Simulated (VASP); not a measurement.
Crystal: BaCd2P2.

```xyz
5
Lattice="4.4372 0.0000 0.0000 -2.2186 3.8427 0.0000 0.0000 0.0000 7.6149" Properties=species:S:1:pos:R:3 pbc="T T T"
Ba    0.0000    0.0000    0.0000
Cd    0.0000    2.5618    4.7997
Cd    2.2186    1.2809    2.8151
P     0.0000    2.5618    2.0440
P     2.2186    1.2809    5.5708
```

The cell comes from a database or a generator and needn't be the stable form of this composition.

- Program: VASP 6.6.1
- Task: single point
- Functional: PBEsol
- Potentials or basis: VASP PAW PBE potentials, release 64 (Ba_sv, Cd, P)
- Cutoff: 900 eV
- k mesh: 7 × 7 × 4
- Occupations: gaussian, width 0.02 eV
- Spin: no spin polarisation

On this cell: pressure -2.1 GPa; largest force 0.009 eV/Å; band gap on the k mesh 0.60 eV, direct.

The same run follows on a disturbed copy (grid = ENCUT=900 k=7x7x4 ISMEAR=0 SIGMA=0.02 PREC=Accurate EDIFF=1e-08 LREAL=False ADDGRID=False LASPH=True; atoms moved at random, drawn with an rms of 0.1 Å):

```
Ba Cd P
1.0
     4.43720    0.00000    0.00000
    -2.21860    3.84273    0.00000
     0.00000    0.00000    7.61485
Ba Cd P
1 2 2
Cartesian
  0.0250 -0.0891 -0.0272
  0.0873 2.5898 4.7586
  2.2601 1.3479 2.8731
  0.0359 2.6116 1.9363
  2.2732 1.3543 5.5453
```

Problem. What changes?

Solution. The energy moves by +14.3 meV/atom; pressure -2.0 GPa; largest force 0.472 eV/Å; band gap on the k mesh 0.58 eV, direct.

Forces on the atoms (eV/Å):
```
Ba   0.054  0.379  0.123
Cd  -0.159  0.149 -0.063
Cd   0.020 -0.085 -0.464
P   -0.006 -0.104  0.449
P    0.091 -0.338 -0.046
```

Stress tensor (GPa, compression positive):
```
-1.89 -0.12  0.06
-0.12 -2.18  0.03
 0.06  0.03 -2.00
```

Caveats: the PAW data sets were made with another functional, which shifts forces and pressure a little; spin-orbit coupling is left out, which moves the levels of the heavy elements; an odd mesh through Γ misses points on the zone boundary, where band edges often lie.

Run times: of two timed runs behind this (PBEsol single point; inputs of 5 atoms), the shorter took 6.3 min of wall time and the longer 17 min, on one MPI rank of Intel Xeon Platinum 8488C (Sapphire Rapids). Launch command: `mpirun -np 1 vasp_std > vasp.out`. The hosts were shared, so the times are rough.
